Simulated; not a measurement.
**Si2N2O — electric field gradients**

The cell is a refined structure from the COD, ions relaxed with PBE at fixed cell.

Space group Cmc2_1 (No. 36); a = 8.8690, b = 5.4930, c = 4.8490 Å.

| site | Wyckoff | site symmetry | x | y | z |
| --- | --- | --- | --- | --- | --- |
| Si | 8b | 1 | 0.1757 | 0.8472 | 0.7238 |
| N | 8b | 1 | 0.2141 | 0.8746 | 0.3766 |
| O | 4a | m.. | 0.5000 | 0.2755 | 0.7833 |

One atom of each set is listed; the run and its k-mesh use a cell of 10 atoms with edges of 5.22, 5.22, 4.85 Å.

Level of theory: DFT, PBE, plane waves and PAW (field gradients read without the response of the frozen cores, which leaves them typically 4 to 6 % off), scalar-relativistic, 420 eV cutoff, Γ-centred 4×4×4 k-points, Fermi–Dirac smearing 0.02 eV.

Conventions: |V_zz| ≥ |V_yy| ≥ |V_xx|, η = (V_xx − V_yy)/V_zz, C_Q = eQV_zz/h.

14N: I = 1, Q = 20.44 mb; ¹⁷O: I = 5/2, Q = -25.58 mb. Nuclear quadrupole moments: year-2017 set (Pyykkö).

(1) Which values are expected at the nuclei?

## Answers

(1) 

```tsv
site	atoms	first shell	V_zz (10²¹ V/m²)	η	C_Q (MHz)
Si	4	1 O at 1.63 Å, 3 N at 1.72–1.73 Å	-0.74	0.85	–
N	4	3 Si at 1.72–1.73 Å	-5.00	0.04	-2.47
O	2	2 Si at 1.63 Å, angle 145°	9.11	0.10	-5.63
```

At N V_zz stands upright on the plane through its three neighbours (within 2°). At O V_zz runs parallel to the line that joins its two neighbours (within 1°).

Si has no stable isotope with a ground-state quadrupole moment in the table, so no C_Q is given.

The relaxation (7 steps) took 24 s of wall time (24 s of CPU time) and 0.43 GiB at its peak, on 1 thread of AMD EPYC 9R14 (Zen 4) (x86_64; 16 cores open to the job, memory cap 3.0 GiB, no GPU), a shared host with a load of 0.1 a core.
